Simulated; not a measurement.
Ta2O5: field gradients at two levels of theory

Cell: a COD entry, its atoms then relaxed with PBE in this cell.

```cif
data_Ta2O5
_symmetry_space_group_name_H-M 'Pccm'
_symmetry_Int_Tables_number 49
_cell_length_a 3.6770
_cell_length_b 6.2170
_cell_length_c 7.7940
_cell_angle_alpha 90.000
_cell_angle_beta 90.000
_cell_angle_gamma 90.000
loop_
_atom_site_label
_atom_site_type_symbol
_atom_site_symmetry_multiplicity
_atom_site_Wyckoff_symbol
_atom_site_fract_x
_atom_site_fract_y
_atom_site_fract_z
Ta1 Ta 2 b 0.5000 0.5000 0.5000
Ta3 Ta 2 a 0.0000 0.0000 0.5000
O5 O 4 q 0.9986 0.6780 0.5000
O9 O 2 h 0.5000 0.5000 0.7500
O11 O 2 d 0.5000 0.0000 0.5000
O13 O 2 e 0.0000 0.0000 0.7500
```

One atom of each set is listed.

First run. The numbers come from a DFT calculation (PBE, plane waves and PAW, scalar-relativistic, 420 eV cutoff, Γ-centred 7×4×3 k-points, Fermi–Dirac smearing 0.02 eV).

```csv
site,V_zz (10²¹ V/m²),η
Ta1,72.4,0.74
Ta3,47.9,0.96
O5,6.30,0.53
O9,-2.66,0.76
O11,6.99,0.05
O13,-2.36,0.22
```

Second run. The same atoms and settings, except that the functional is PBEsol.

Task: Given the first result, estimate the second.

Result: 

```csv
site,V_zz,η,change of V_zz
Ta1,71.9,0.76,-0.48
Ta3,48.2,0.96,+0.33
O5,6.21,0.52,-0.09
O9,-2.51,0.88,+0.15
O11,7.12,0.08,+0.13
O13,-2.26,0.34,+0.10
```

The largest change of V_zz is on Ta1, from 72.4 to 71.9. In per cent, |V_zz| changes by -1 to +1 on Ta, -6 to +2 on O (all sites that start above 0.5).

This high-symmetry form of Ta2O5 is unstable when cold, to bending of the straight metal–oxygen–metal chains of this idealised model. The symmetry of the cell holds that distortion back, wholly or in part, and it would change the field gradients, the more the larger the distortion. Without spin–orbit coupling the gradients at and beside Ta can be off by some per cent, at some sites by more. With a gap of 0.4 eV on this mesh, the gradients can still move by some per cent as the k-mesh gets denser.
For the first run: At this cell the PBE pressure is 8 GPa (principal stresses up to 16 GPa in size), so it isn't the equilibrium cell of PBE. The entry's cell may itself be off. With these PAW files V_zz is typically within 2 to 3 % of all-electron values, but misses above 10 % occur on Ta.
For the second run: At this cell the PBEsol pressure is 2.3 GPa (principal stresses up to 11 GPa in size), so it isn't the equilibrium cell of PBEsol.

Time and hardware: of two timed runs behind this (inputs of 14 atoms), the shorter took 8.5 s of wall time and the longer 17 s, on 4 threads of Arm Neoverse V1. Launch command: `dft run input.yaml --threads 4 --pin off --max-ram 8192MiB --backend cpu --events-out ev --progress --plain --runs-dir out`. The hosts were shared with other jobs. The program was a development build.
